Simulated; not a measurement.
Input and command of a plane-wave DFT calculation:

```yaml
crystal:
  lattice:
    - [4.123, 0.0, 0.0]
    - [0.0, 4.123, 0.0]
    - [0.0, 0.0, 4.123]
  atoms:
    - { symbol: Cs, position: [0.0, 0.0, 0.0] }
    - { symbol: Cl, position: [0.4649921011, 0.4649921011, 0.4649921011] }
basis:
  ecutwfc: 500
kpoints:
  mp_grid: { grid: [6, 6, 6] }
hamiltonian:
  xc: r2scan
scf:
  occupations: { method: gaussian, width: 0.05 }
output:
  forces: true
  stress: true
  eigenvalues: true
```

```bash
dft run input.yaml --threads 1 --pin off --max-ram 2560MiB --backend cpu --events-out ev --progress --plain --runs-dir out
```

Processor: Arm Neoverse V1, 1 thread, on a host shared with other jobs.

**Question.** Estimate time, memory and problem size.

**Answer.** About 7.7 s on 1 thread of Arm Neoverse V1 (shared host), peak memory 0.47 GiB. It solves 12 bands at 32 k points (the mesh reduced by symmetry) with about 1791 plane waves, in 6 SCF iterations.
